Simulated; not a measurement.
Spin–orbit splittings in CsAu

```xyz
2
Lattice="4.2580 0.0000 0.0000 0.0000 4.2580 0.0000 0.0000 0.0000 4.2580" Properties=species:S:1:pos:R:3 pbc="T T T"
Cs    2.1290    2.1290    2.1290
Au    0.0000    0.0000    0.0000
```

Atom numbers follow the list: Cs1, Au2.

The cell is a measured one (Crystallography Open Database entry 1517937); the temperature and pressure of the measurement aren't taken into account, and nothing was relaxed.

Levels of theory: DFT, PBE, all-electron LAPW, scalar-relativistic; DFT, PBE, all-electron LAPW, Dirac equation with spin-orbit coupling.

Sampling and basis: a Γ-centred 10×10×10 k mesh, Fermi–Dirac smearing of 0.05 eV, basis error target 0.5 meV/atom, no spin polarisation.

Levels between -8 and 5 eV, each run counted from its own valence-band top. Scalar levels are listed once for both spins; with the coupling every spinor state is counted. Levels near the edges of the range can cross them.

At Γ (0.000, 0.000, 0.000) the scalar-relativistic levels are -3.03, -2.52 (×2), -2.11 (×3), 4.04 (×2). What are they with spin–orbit coupling?

-7.49 (×4), -3.20 (×4), -3.02 (×2), -1.79 (×4), -1.53 (×2), 4.08 (×4).

At M (0.500, 0.500, 0.000) the scalar-relativistic levels are -7.89, -2.59, -2.41, -2.27 (×2), -1.88, -1.15, 3.55 (×2), 4.49. What are they with spin–orbit coupling?

-7.54 (×2), -3.24 (×2), -3.13 (×2), -2.10 (×2), -1.78 (×2), -1.46 (×2), -1.03 (×2), 3.32 (×2), 3.65 (×2), 4.53 (×2).

At R (0.500, 0.500, 0.500) the scalar-relativistic levels are -2.09 (×3), -1.87 (×2), 0.00, 1.58 (×3). What are they with spin–orbit coupling?

-2.93 (×4), -1.58 (×2), -1.35 (×4), 0.00 (×2), 1.19 (×2), 1.74 (×4).

Without the coupling the gap is 0.97 eV, indirect from R (0.5, 0.5, 0.5) to X (0, 0.5, 0). And with it?

0.94 eV, indirect from R (0.5, 0.5, 0.5) to X (0, 0.5, 0).

Run times: of two timed runs behind this (inputs of 2 atoms), the shorter took 29 s of wall time and the longer 4.7 min, on one thread (processor not recorded). Launch command of the longer: `dft run input.yaml --threads 1 --pin off --max-ram 2048MiB --backend cpu --events-out ev --progress --plain --runs-dir out`. The program was a development build.
